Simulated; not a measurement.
Crystal: TaRu.

```
Ta Ru
1.0
     3.18700    0.00000    0.00000
     0.00000    3.18700    0.00000
     0.00000    0.00000    3.18700
Ta Ru
1 1
Direct
  0.50000 0.50000 0.50000
  0.00000 0.00000 0.00000
```

* Program: an electronic-structure code
* Task: relaxation of cell and atoms
* Functional: PBE0
* Potentials or basis: built-in PAW
* Cutoff: 420 eV (not typed: the program's choice for these potentials)
* k mesh: 4 × 4 × 4
* Occupations: fermi-dirac, width 0.05 eV
* Spin: no spin polarisation

At the start: volume 16.19 Å³/atom.

Question: Where does the relaxation end?

Answer: It ends after 5 steps and the volume is 15.53 Å³/atom (-4.1 %); space group Pm-3m (No. 221, to 0.05 Å).

Step by step:
```tsv
step	energy change (eV)	largest force (eV/Å)	volume (Å³)
1	0.0000	0.0000	32.37
2	-0.1095	0.0000	31.35
3	-0.1121	0.0000	31.02
4	-0.1121	0.0000	31.06
5	-0.1115	0.0000	31.06
```

Final structure:
```
CELL_PARAMETERS angstrom
3.14331 0.00000 0.00000
0.00000 3.14331 0.00000
0.00000 0.00000 3.14331
ATOMIC_POSITIONS crystal
Ta 0.50000 0.50000 0.50000
Ru 0.00000 0.00000 0.00000
```

Caveat: the k mesh is coarse (spacing up to 0.49 Å⁻¹), so the values aren't converged, least of all with exact exchange; the plane-wave basis is chosen anew once the cell has moved, so the energies of steps on either side of that aren't comparable; the PAW data sets come from PBE, with cores solved anew for the run's functional, which leaves a small shift of forces and pressure.

The PBE0 cell relaxation behind this (2 atoms in its input) took 35 s of wall time on one NVIDIA H100 GPU, with 2 threads of AMD EPYC 7R13 (Zen 3). The host was shared, so the time is rough. The program was a development build.
